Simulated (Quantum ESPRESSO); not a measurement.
# MgAu (Pm-3m) in Quantum ESPRESSO: equation of state

How stiff is MgAu in PBEsol, and what volume does it want? The cell is scaled to several volumes.

Everything below comes from runs of Quantum ESPRESSO 7.5. Logs are shortened: lines on timing, memory, paths and dates and some standing lists are left out, and cuts for length are marked.

**1. Starting point**

It takes space group Pm-3m (No. 221, cubic). The conventional cell has a = 3.259 Å, b = 3.259 Å, c = 3.259 Å, α = 90.00°, β = 90.00°, γ = 90.00°. Au (site symmetry m-3m) is surrounded by 8 Mg at 2.82 Å. Around Mg (site symmetry m-3m) lie 8 Au at 2.82 Å.

**2. Single point, PBEsol, 16.27 Å³/atom**

pw.in reads:

```
&CONTROL
  calculation = 'scf'
  prefix = 'pwscf'
  outdir = './tmp'
  pseudo_dir = './pseudo'
  tprnfor = .true.
  tstress = .true.
  disk_io = 'nowf'
/
&SYSTEM
  ibrav = 0
  nat = 2
  ntyp = 2
  ecutwfc = 45
  ecutrho = 360
  nbnd = 17
  occupations = 'smearing'
  smearing = 'fd'
  degauss = 0.00367493
/
&ELECTRONS
  conv_thr = 4d-10
  electron_maxstep = 120
  mixing_beta = 0.5
/
ATOMIC_SPECIES
Au   196.9666 au_pbesol_v1.uspp.F.UPF
Mg    24.3050 mg_pbesol_v1.4.uspp.F.UPF
CELL_PARAMETERS angstrom
   3.1924711283    0.0000000000    0.0000000000
   0.0000000000    3.1924711283    0.0000000000
   0.0000000000    0.0000000000    3.1924711283
ATOMIC_POSITIONS crystal
Au     0.0000000000    0.0000000000    0.0000000000
Mg     0.5000000000    0.5000000000    0.5000000000
K_POINTS automatic
8 8 8 0 0 0
```

Potentials or basis: GBRV 1.5 PBEsol.

Command:

```bash
> OMP_NUM_THREADS=1 mpirun -n 2 pw.x -nk 2 -in pw.in > pw.out
```

pw.out:

```text
This program is part of the open-source Quantum ESPRESSO suite
     for quantum simulation of materials; please cite
[... 13 lines left out ...]
     --------------------
     sticks:   dense  smooth     PW     G-vecs:    dense   smooth      PW
     Sum        1041     517    177                25341     8925    1647

     Using Slab Decomposition

     bravais-lattice index     =            0
     lattice parameter (alat)  =       6.0329  a.u.
     unit-cell volume          =     219.5723 (a.u.)^3
     number of atoms/cell      =            2
     number of atomic types    =            2
     number of electrons       =        21.00
     number of Kohn-Sham states=           17
     kinetic-energy cutoff     =      45.0000  Ry
     charge density cutoff     =     360.0000  Ry
     scf convergence threshold =      4.0E-10
     mixing beta               =       0.5000
     number of iterations used =            8  plain     mixing
     Exchange-correlation= SLA  PW   PSX  PSC
                           (   1   4  10   8   0   0   0)

     celldm(1)=   6.032896  celldm(2)=   0.000000  celldm(3)=   0.000000
     celldm(4)=   0.000000  celldm(5)=   0.000000  celldm(6)=   0.000000

     crystal axes: (cart. coord. in units of alat)
               a(1) = (   1.000000   0.000000   0.000000 )
               a(2) = (   0.000000   1.000000   0.000000 )
               a(3) = (   0.000000   0.000000   1.000000 )

     reciprocal axes: (cart. coord. in units 2 pi/alat)
               b(1) = (  1.000000  0.000000  0.000000 )
               b(2) = (  0.000000  1.000000  0.000000 )
               b(3) = (  0.000000  0.000000  1.000000 )

     PseudoPot. # 1 for Au read from file:
     au_pbesol_v1.uspp.F.UPF
     Pseudo is Ultrasoft + core correction, Zval = 11.0
     Generated by new atomic code, or converted to UPF format
     Using radial grid of  985 points,  7 beta functions with:
                l(1) =   0
                l(2) =   0
                l(3) =   1
                l(4) =   1
                l(5) =   2
                l(6) =   2
                l(7) =   3
     Q(r) pseudized with  6 coefficients,  rinner =    1.900   1.900   1.900
                                                       1.900   1.900   1.900
                                                       1.900

     PseudoPot. # 2 for Mg read from file:
     mg_pbesol_v1.4.uspp.F.UPF
     Pseudo is Ultrasoft, Zval = 10.0
     Generated by new atomic code, or converted to UPF format
     Using radial grid of  821 points,  7 beta functions with:
                l(1) =   0
                l(2) =   0
                l(3) =   0
                l(4) =   1
                l(5) =   1
                l(6) =   2
                l(7) =   2
     Q(r) pseudized with  8 coefficients,  rinner =    1.200   1.200   1.200
                                                       1.200   1.200

     atomic species   valence    mass     pseudopotential
     Au               11.00   196.96660     Au( 1.00)
     Mg               10.00    24.30500     Mg( 1.00)

     48 Sym. Ops., with inversion, found

   Cartesian axes

     site n.     atom                  positions (alat units)
         1        Au     tau(   1) = (   0.0000000   0.0000000   0.0000000  )
         2        Mg     tau(   2) = (   0.5000000   0.5000000   0.5000000  )

     number of k points=    35  Fermi-Dirac smearing, width (Ry)=  0.0037
                       cart. coord. in units 2pi/alat
        k(    1) = (   0.0000000   0.0000000   0.0000000), wk =   0.0039062
        k(    2) = (   0.0000000   0.0000000   0.1250000), wk =   0.0234375
        k(    3) = (   0.0000000   0.0000000   0.2500000), wk =   0.0234375
        k(    4) = (   0.0000000   0.0000000   0.3750000), wk =   0.0234375
        k(    5) = (   0.0000000   0.0000000  -0.5000000), wk =   0.0117188
        k(    6) = (   0.0000000   0.1250000   0.1250000), wk =   0.0468750
[... 27 lines left out ...]
        k(   34) = (   0.3750000  -0.5000000  -0.5000000), wk =   0.0234375
        k(   35) = (  -0.5000000  -0.5000000  -0.5000000), wk =   0.0039062

     Dense  grid:    25341 G-vectors     FFT dimensions: (  40,  40,  40)

     Smooth grid:     8925 G-vectors     FFT dimensions: (  25,  25,  25)

     Check: negative core charge=   -0.000002

     Initial potential from superposition of free atoms

     starting charge      20.6997, renormalised to      21.0000
     Starting wfcs are   14 randomized atomic wfcs +    3 random wfcs

     Self-consistent Calculation

     iteration #  1     ecut=    45.00 Ry     beta= 0.50
     Davidson diagonalization with overlap
     ethr =  1.00E-02,  avg # of iterations =  4.5

     total energy              =    -239.82896260 Ry
     estimated scf accuracy    <       0.35674602 Ry

     iteration #  2     ecut=    45.00 Ry     beta= 0.50
     Davidson diagonalization with overlap
     ethr =  1.70E-03,  avg # of iterations =  2.1

     total energy              =    -239.93321583 Ry
     estimated scf accuracy    <       0.10352597 Ry

     iteration #  3     ecut=    45.00 Ry     beta= 0.50
     Davidson diagonalization with overlap
     ethr =  4.93E-04,  avg # of iterations =  2.3
[... 29 lines left out ...]
     total energy              =    -239.95113223 Ry
     estimated scf accuracy    <       0.00000007 Ry

     iteration #  8     ecut=    45.00 Ry     beta= 0.50
     Davidson diagonalization with overlap
     ethr =  3.11E-10,  avg # of iterations =  3.4

     total energy              =    -239.95113216 Ry
     estimated scf accuracy    <       0.00000015 Ry

     iteration #  9     ecut=    45.00 Ry     beta= 0.50
     Davidson diagonalization with overlap
     ethr =  3.11E-10,  avg # of iterations =  2.0

     End of self-consistent calculation

          k = 0.0000 0.0000 0.0000 (  1141 PWs)   bands (ev):

   -62.6857 -29.6491 -29.6491 -29.6491   2.9888   6.4149   6.4149   8.4043
     8.4043   8.4043  18.1856  18.1856  18.1856  21.7832  21.7832  23.7006
    30.4464

          k = 0.0000 0.0000 0.1250 (  1117 PWs)   bands (ev):

   -62.6855 -29.6519 -29.6490 -29.6490   3.2505   6.4596   6.5453   8.2771
     8.2771   8.4188  16.3903  18.5415  18.5415  21.5146  22.6130  25.1181
    29.5588

          k = 0.0000 0.0000 0.2500 (  1117 PWs)   bands (ev):

   -62.6851 -29.6589 -29.6486 -29.6486   3.9704   6.5703   6.9145   7.9913
     7.9913   8.4542  13.7107  19.4798  19.4798  20.8922  23.2116  27.6852
    27.6852
[... 55 lines left out ...]
          k = 0.0000 0.3750 0.3750 (  1117 PWs)   bands (ev):

   -62.6839 -29.6638 -29.6633 -29.6467   5.9910   6.4420   7.8180   7.8358
     8.3435   8.7888  12.3070  14.0167  18.2681  23.7023  24.1494  25.7215
    25.7749

          k = 0.0000 0.3750-0.5000 (  1114 PWs)   bands (ev):

   -62.6837 -29.6662 -29.6632 -29.6464   5.9779   6.4828   7.7255   7.8438
     8.5174  10.3548  10.6947  13.9913  17.5410  24.3885  24.6557  25.3102
    25.5286

          k = 0.0000-0.5000-0.5000 (  1092 PWs)   bands (ev):

   -62.6836 -29.6657 -29.6657 -29.6461   5.8364   6.5861   7.7425   7.7425
     9.2084  11.1044  11.1044  12.1225  16.9772  24.5809  25.1487  25.1487
    27.3761

          k = 0.1250 0.1250 0.1250 (  1108 PWs)   bands (ev):

   -62.6852 -29.6519 -29.6514 -29.6514   3.7704   6.6788   6.6788   8.1364
     8.1623   8.1623  16.9532  16.9532  17.0926  23.3744  23.3744  26.5336
    28.0836

          k = 0.1250 0.1250 0.2500 (  1126 PWs)   bands (ev):

   -62.6848 -29.6583 -29.6511 -29.6510   4.4780   6.7852   7.0204   7.8441
     7.8997   8.1937  14.2902  17.7759  17.8387  22.4505  24.8566  26.0706
    27.0362

          k = 0.1250 0.1250 0.3750 (  1136 PWs)   bands (ev):
[... 29 lines left out ...]
          k = 0.1250 0.3750 0.3750 (  1111 PWs)   bands (ev):

   -62.6837 -29.6635 -29.6632 -29.6494   6.0858   6.7019   7.5318   7.5436
     8.4520   9.0624  12.7109  14.2672  18.4290  21.1017  24.0686  24.1467
    26.3214

          k = 0.1250 0.3750-0.5000 (  1112 PWs)   bands (ev):

   -62.6836 -29.6660 -29.6630 -29.6491   6.0417   6.7866   7.4181   7.5627
     8.6309  10.5230  11.1699  14.2997  17.6432  22.3478  22.5678  24.6893
    26.2548

          k = 0.1250-0.5000-0.5000 (  1112 PWs)   bands (ev):

   -62.6834 -29.6656 -29.6656 -29.6489   5.9057   6.9024   7.4448   7.4448
     9.2152  11.5940  11.5940  12.2033  17.0370  23.1321  23.7112  23.7112
    24.9654

          k = 0.2500 0.2500 0.2500 (  1126 PWs)   bands (ev):

   -62.6841 -29.6573 -29.6569 -29.6569   5.7210   7.2270   7.2270   7.7052
     7.7052   7.8745  15.6581  15.6581  16.4194  22.6773  22.6773  23.3130
    28.6178

          k = 0.2500 0.2500 0.3750 (  1115 PWs)   bands (ev):

   -62.6837 -29.6635 -29.6565 -29.6563   6.2284   7.0347   7.1056   7.6515
     7.8412   8.8641  13.2053  16.9298  17.2955  20.6262  21.0254  23.8583
    27.3790

          k = 0.2500 0.2500-0.5000 (  1128 PWs)   bands (ev):

   -62.6836 -29.6662 -29.6564 -29.6560   6.4133   6.9384   6.9998   7.6565
     7.8672  10.3861  11.2230  17.9835  18.1722  19.3221  19.7549  24.5432
    26.3833

          k = 0.2500 0.3750 0.3750 (  1117 PWs)   bands (ev):

   -62.6834 -29.6629 -29.6628 -29.6559   6.2563   6.8920   7.0302   7.7328
     8.5605   9.5714  13.7083  14.9073  18.3438  18.9133  21.6620  21.9277
    25.1691

          k = 0.2500 0.3750-0.5000 (  1112 PWs)   bands (ev):

   -62.6832 -29.6655 -29.6626 -29.6557   6.1976   6.8759   6.9757   7.7462
     8.7588  10.9547  12.2000  15.1245  17.9347  19.5749  20.2797  22.8414
    23.7071

          k = 0.2500-0.5000-0.5000 (  1104 PWs)   bands (ev):

   -62.6830 -29.6652 -29.6652 -29.6554   6.0791   6.9039   6.9039   7.7591
     9.2317  12.4974  12.6876  12.6876  17.2198  21.1880  21.2611  21.6155
    21.6155

          k = 0.3750 0.3750 0.3750 (  1121 PWs)   bands (ev):

   -62.6830 -29.6624 -29.6624 -29.6623   6.3542   6.6472   6.6472   8.6227
     8.6227  10.5037  14.9162  14.9162  16.6308  19.2914  20.0254  20.0254
    22.9383

          k = 0.3750 0.3750-0.5000 (  1104 PWs)   bands (ev):

   -62.6828 -29.6650 -29.6623 -29.6621   6.3205   6.5079   6.6245   8.6439
     8.9294  11.8005  13.3047  15.6268  17.3709  18.0400  19.0904  21.1024
    21.2260

          k = 0.3750-0.5000-0.5000 (  1096 PWs)   bands (ev):

   -62.6827 -29.6648 -29.6648 -29.6620   6.2620   6.4900   6.4900   8.7816
     9.2483  13.2433  13.8836  13.8836  17.5290  17.8433  19.6979  19.8377
    19.8377

          k =-0.5000-0.5000-0.5000 (  1088 PWs)   bands (ev):

   -62.6825 -29.6647 -29.6647 -29.6647   6.3408   6.3408   6.3408   9.2552
     9.2552  14.5088  14.5088  14.5088  15.5441  17.7912  19.0224  19.0224
    19.0224

     the Fermi energy is    12.4460 ev

!    total energy              =    -239.95113219 Ry
     estimated scf accuracy    <          1.7E-10 Ry
     smearing contrib. (-TS)   =      -0.00060760 Ry
     internal energy E=F+TS    =    -239.95052459 Ry

     The total energy is F=E-TS. E is the sum of the following terms:
     one-electron contribution =     -81.58181065 Ry
     hartree contribution      =      53.50279756 Ry
     xc contribution           =     -78.69025925 Ry
     ewald contribution        =    -133.18125225 Ry

     convergence has been achieved in   9 iterations

     Forces acting on atoms (cartesian axes, Ry/au):

     atom    1 type  1   force =     0.00000000    0.00000000    0.00000000
     atom    2 type  2   force =     0.00000000    0.00000000    0.00000000

     Total force =     0.000000     Total SCF correction =     0.000000

     Computing stress (Cartesian axis) and pressure

          total   stress  (Ry/bohr**3)                   (kbar)     P=       65.39
   0.00044452   0.00000000   0.00000000           65.39        0.00        0.00
   0.00000000   0.00044452   0.00000000            0.00       65.39        0.00
   0.00000000   0.00000000   0.00044452            0.00        0.00       65.39

=------------------------------------------------------------------------------=
   JOB DONE.
=------------------------------------------------------------------------------=
```

Run time: 9 s. Hardware: 2 MPI ranks of Arm Neoverse V1, shared host; peak memory 0.26 GiB.

Results:

| Quantity | Value |
| --- | --- |
| Free energy | -3264.7015 eV |
| Pressure | 6.5 GPa |
| Band gap on the k mesh | none (metal or under the smearing width) |

**3. Single point, PBEsol, 16.61 Å³/atom**

Edit pw.in of step 2 so:

```diff
@@ -29,5 +29,5 @@
 CELL_PARAMETERS angstrom
-   3.1924711283    0.0000000000    0.0000000000
-   0.0000000000    3.1924711283    0.0000000000
-   0.0000000000    0.0000000000    3.1924711283
+   3.2149540601    0.0000000000    0.0000000000
+   0.0000000000    3.2149540601    0.0000000000
+   0.0000000000    0.0000000000    3.2149540601
 ATOMIC_POSITIONS crystal
```

Potentials or basis: GBRV 1.5 PBEsol.

Command:

```bash
> OMP_NUM_THREADS=1 mpirun -n 2 pw.x -nk 2 -in pw.in > pw.out
```

Run time: 12 s. Hardware: 2 MPI ranks of Arm Neoverse V1, shared host; peak memory 0.28 GiB.

The run converged. Its results:

```
Free energy            : -3264.7247 eV
Pressure               : 4.1 GPa
Band gap on the k mesh : none (metal or under the smearing width)
```

**4. Single point, PBEsol, 16.96 Å³/atom**

Edit pw.in of step 3 so:

```diff
@@ -29,5 +29,5 @@
 CELL_PARAMETERS angstrom
-   3.2149540601    0.0000000000    0.0000000000
-   0.0000000000    3.2149540601    0.0000000000
-   0.0000000000    0.0000000000    3.2149540601
+   3.2371268577    0.0000000000    0.0000000000
+   0.0000000000    3.2371268577    0.0000000000
+   0.0000000000    0.0000000000    3.2371268577
 ATOMIC_POSITIONS crystal
```

Command:

```bash
> OMP_NUM_THREADS=1 mpirun -n 2 pw.x -nk 2 -in pw.in > pw.out
```

Wall time 12 s (2 MPI ranks of Arm Neoverse V1, shared host); peak memory 0.28 GiB.

Results (log left out):

| Property | Result |
| --- | --- |
| Free energy | -3264.7380 eV |
| Pressure | 1.9 GPa |
| Band gap on the k mesh | none (metal or under the smearing width) |

**5. Single point, PBEsol, 17.31 Å³/atom**

Edit pw.in of step 4 so:

```diff
@@ -29,5 +29,5 @@
 CELL_PARAMETERS angstrom
-   3.2371268577    0.0000000000    0.0000000000
-   0.0000000000    3.2371268577    0.0000000000
-   0.0000000000    0.0000000000    3.2371268577
+   3.2590000000    0.0000000000    0.0000000000
+   0.0000000000    3.2590000000    0.0000000000
+   0.0000000000    0.0000000000    3.2590000000
 ATOMIC_POSITIONS crystal
```

Command:

```bash
> OMP_NUM_THREADS=1 mpirun -n 2 pw.x -nk 2 -in pw.in > pw.out
```

It took 12 s on 2 MPI ranks of Arm Neoverse V1, shared host; peak memory 0.28 GiB.

Results (log left out):

| Property | Result |
| --- | --- |
| Free energy | -3264.7422 eV |
| Pressure | -0.1 GPa |
| Band gap on the k mesh | none (metal or under the smearing width) |

**6. Single point, PBEsol, 17.65 Å³/atom**

Edit pw.in of step 5 so:

```diff
@@ -29,5 +29,5 @@
 CELL_PARAMETERS angstrom
-   3.2590000000    0.0000000000    0.0000000000
-   0.0000000000    3.2590000000    0.0000000000
-   0.0000000000    0.0000000000    3.2590000000
+   3.2805834105    0.0000000000    0.0000000000
+   0.0000000000    3.2805834105    0.0000000000
+   0.0000000000    0.0000000000    3.2805834105
 ATOMIC_POSITIONS crystal
```

Potentials or basis: GBRV 1.5 PBEsol.

Command:

```bash
> OMP_NUM_THREADS=1 mpirun -n 2 pw.x -nk 2 -in pw.in > pw.out
```

Wall time 12 s (2 MPI ranks of Arm Neoverse V1, shared host); peak memory 0.28 GiB.

It converged, with:

```
Free energy            : -3264.7386 eV
Pressure               : -1.8 GPa
Band gap on the k mesh : none (metal or under the smearing width)
```

**7. Single point, PBEsol, 18.00 Å³/atom**

Edit pw.in of step 6 so:

```diff
@@ -29,5 +29,5 @@
 CELL_PARAMETERS angstrom
-   3.2805834105    0.0000000000    0.0000000000
-   0.0000000000    3.2805834105    0.0000000000
-   0.0000000000    0.0000000000    3.2805834105
+   3.3018864970    0.0000000000    0.0000000000
+   0.0000000000    3.3018864970    0.0000000000
+   0.0000000000    0.0000000000    3.3018864970
 ATOMIC_POSITIONS crystal
```

Command:

```bash
> OMP_NUM_THREADS=1 mpirun -n 2 pw.x -nk 2 -in pw.in > pw.out
```

Wall time 12 s (2 MPI ranks of Arm Neoverse V1, shared host); peak memory 0.28 GiB.

The run converged. Its results:

```yaml
Free_energy: -3264.7280 eV
Pressure: -3.3 GPa
Band_gap_on_the_k_mesh: none (metal or under the smearing width)
```

[end of part 1 of 2]
